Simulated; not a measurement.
I need a scan of the Hubbard U of CaTiO3, space group Cmmm. Use the program, Python API. Use (first run): PBEsol, PAW, cutoff 517 eV, 6×6×6 k-points, fixed occupations.

```yaml
crystal:
  lattice:
    - [2.65100, -2.68300, 0.00000]
    - [2.65100, 2.68300, 0.00000]
    - [0.00000, 0.00000, 3.77700]
  atoms:
    - { symbol: Ca, position: [0.50000, 0.50000, 0.00000] }
    - { symbol: Ti, position: [0.00000, 0.00000, 0.50000] }
    - { symbol: O, position: [0.00000, 0.00000, 0.00000] }
    - { symbol: O, position: [0.00000, 0.50000, 0.50000] }
    - { symbol: O, position: [0.50000, 0.00000, 0.50000] }
```

`catio3.py`:
```python
import dft as az
from ase import Atoms
import numpy as np
from tabulate import tabulate


def count_gap(report):
    # lowest empty less highest filled band, counting bands; zero where they overlap
    return max(report.get("gap_by_band_count_ev") or 0.0, 0.0)


def main() -> None:
    atoms = Atoms(
        ["Ca", "Ti", "O", "O", "O"],
        scaled_positions=[
            [0.5, 0.5, 0.0],
            [0.0, 0.0, 0.5],
            [0.0, 0.0, 0.0],
            [0.0, 0.5, 0.5],
            [0.5, 0.0, 0.5],
        ],
        cell=[
            [2.651, -2.683, 0.0],
            [2.651, 2.683, 0.0],
            [0.0, 0.0, 3.777],
        ],
        pbc=True,
    )
    cell = az.Crystal.from_ase(atoms)

    base = (
        cell.calculation()
        .functional("pbesol")
        .basis(38 * az.Ry)
        .kpoints(6, 6, 6)
        .occupations("fixed")
        .scf(tolerance=1e-09)
        .band_table()
    )
    rows = []
    for u in [0.0, 2.0, 4.0, 6.0]:
        report = base.hubbard("Ti", "d", u_eff=u).run(threads=1).report
        shell = report["hubbard"]["n_scf"]
        rows.append((u, count_gap(report), sum(shell) / len(shell), report["n_iterations"]))
    print(tabulate(rows, headers=["U_eff eV", "gap by band count eV", "Ti d occupation (projector)", "iterations"], floatfmt=".4f", tablefmt="simple"))


if __name__ == "__main__":
    main()
```

```console
$ python catio3.py
  U_eff eV    gap by band count eV    Ti d occupation (projector)    iterations
----------  ----------------------  -----------------------------  ------------
    0.0000                  1.9399                         2.4584            11
    2.0000                  2.1813                         2.3788            10
    4.0000                  2.4587                         2.2950            11
    6.0000                  2.7790                         2.2071            11
```

From U = 0 to 6 eV the gap on the mesh goes from 1.94 eV to 2.78 eV.

Caveats:
- Spin is left out of this run.
- Semilocal gaps usually lie well under measured ones.
- With fixed filling the reported Fermi level is the top filled level among the k-points of the SCF.
- The starting cell is as deposited in a crystallographic database; the results hold for this polymorph, which needn't be the stable one.
- Gaps and levels are Kohn-Sham values on a finite set of k-points.
- Shell occupations and the effect of U depend on the projectors; a run with no .spin step is spin-unpolarised, and each U may end in a state that isn't the lowest.
- Finished in 19 s on 1 thread of Intel(R) Xeon(R) Processor @ 2.30GHz, with other jobs on the host, peak memory 0.6 GiB.
